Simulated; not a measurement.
NiO2:

```
Ni O
1.0
     2.79878    0.00000    0.00000
    -1.39939    2.42382    0.00000
     0.00000    0.00000    4.61827
Ni O
1 2
Direct
  0.00000 0.00000 0.50000
  0.33333 0.66667 0.29396
  0.66667 0.33333 0.70604
```

The cell comes from a database or a generator and needn't be the stable form of this composition.

* Program: an electronic-structure code
* Task: relaxation of cell and atoms
* Functional: PBE
* Dispersion: D4
* Potentials or basis: built-in PAW
* Cutoff: 420 eV (not typed: the program's choice for these potentials)
* k mesh: 11 × 11 × 6
* Occupations: fermi-dirac, width 0.05 eV
* Spin: collinear spin, ferromagnetic start
* Starting moments: [1.0, 0.0, 0.0] μB

At the start: volume 10.44 Å³/atom.

How do energy, volume and symmetry change on relaxing?

It ends after 11 steps and the volume is 10.00 Å³/atom (-4.2 %); space group P-3m1 (No. 164, to 0.05 Å); moment 0.00 μB per cell.

The path:
```csv
step,energy change (eV),largest force (eV/Å),volume (Å³)
1,0.0000,0.0257,31.33
2,-0.0103,0.0020,30.72
3,-0.0141,0.0166,30.31
4,-0.0138,0.0084,30.37
5,-0.0139,0.0052,30.36
6,-0.0105,0.0048,30.36
7,-0.0126,0.0016,30.05
8,-0.0125,0.0000,30.08
9,-0.0110,0.0001,30.08
10,-0.0114,0.0018,30.01
11,-0.0111,0.0017,30.01
```

Final structure:
```yaml
crystal:
  lattice:
    - [2.81705, 0.00000, 0.00000]
    - [-1.40852, 2.43964, 0.00000]
    - [0.00000, 0.00000, 4.36695]
  atoms:
    - { symbol: Ni, position: [0.00000, 0.00000, 0.50000] }
    - { symbol: O, position: [0.33333, 0.66667, 0.28491] }
    - { symbol: O, position: [0.66667, 0.33333, 0.71509] }
```

Caveat: the plane-wave basis is chosen anew once the cell has moved, so the energies of steps on either side of that aren't comparable; the pressure holds a Pulay correction of +0.9 GPa for the finite cutoff; the starting moments weren't kept.

Cost: the PBE+D4 cell relaxation behind this (3 atoms in its input) needed 98 s of wall time on 2 threads of Intel Xeon at 2.5 GHz (Skylake/Cascade Lake), with a peak memory of 0.42 GiB. Launch command: `dft run input.yaml --threads 2 --pin off --max-ram 5632MiB --backend cpu --events-out ev --progress --plain --runs-dir out`. The host was shared, so the time is rough. The program was a development build.
